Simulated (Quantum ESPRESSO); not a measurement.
MnI2 under changes of volume

One of the cells (34.071 Å³/atom); the others are scaled copies at fixed shape and fractional positions:

```
CELL_PARAMETERS angstrom
4.16000 0.00000 0.00000
-2.08000 3.60267 0.00000
0.00000 0.00000 6.82000
ATOMIC_POSITIONS crystal
I 0.66667 0.33333 0.75000
I 0.33333 0.66667 0.25000
Mn 0.00000 0.00000 0.00000
```

| Item | Value |
| --- | --- |
| Program | Quantum ESPRESSO 7.5 |
| Functional | PBEsol |
| Potentials or basis | GBRV 1.5 PBEsol |
| Cutoff | 612 eV |
| Density cutoff | 4898 eV |
| k mesh | 7 × 7 × 4 |
| Occupations | fermi-dirac, width 0.05 eV |
| Spin | collinear spin, ferromagnetic start |
| Starting moments | [0.0, 0.0, 4.0] μB |

| volume (Å³/atom) | energy over the lowest point (meV/atom) | pressure (GPa) | gap on the mesh (eV) |
| --- | --- | --- | --- |
| 32.026 | 0.00 | -0.7 | 0.92 |
| 32.708 | 4.16 | -1.4 | 1.00 |
| 33.389 | 11.10 | -2.0 | 1.07 |
| 34.071 | 20.50 | -2.5 | 1.14 |
| 34.752 | 32.08 | -3.0 | 1.21 |
| 35.433 | ? | ? | ? |
| 36.115 | 60.81 | -3.8 | 1.32 |

Task: What does the run at 35.433 Å³/atom give?

Result: Energy over the lowest point 45.58 meV/atom; pressure -3.4 GPa; gap on the mesh 1.27 eV.

Worked out: A Birch-Murnaghan fit of order 3 (a polynomial in V^(-2/3)) to the other rows has its minimum at 31.48 Å³/atom, just outside them, with B0 = V·E''(V) = 38 GPa and B' = 4.6 at fixed shape and positions, which overstates the stiffness. It gives 45.58 meV/atom at 35.433 Å³/atom, against the run's 45.58, and -dE/dV = -3.4 GPa, against -3.4. A straight line through the other rows of the gap, of slope 3.34 eV per unit of ln V, gives 1.27 eV, against the run's 1.27.

Energies are extrapolated to zero smearing.

Caveats: spin-orbit coupling is left out, which moves the levels of the heavy elements; an odd mesh through Γ misses points on the zone boundary, where band edges often lie; this functional lacks dispersion, which binds the layers, so the pressure and a relaxed spacing across them are unreliable.

Time and hardware: 7 timed runs behind this (PBEsol single point; inputs of 3 atoms) took 53 to 58 s of wall time each (median 55 s), on 2 MPI ranks of Arm Neoverse V2. Launch command: `OMP_NUM_THREADS=1 mpirun -n 2 pw.x -nk 2 -in pw.in > pw.out`. The hosts were shared with other jobs.
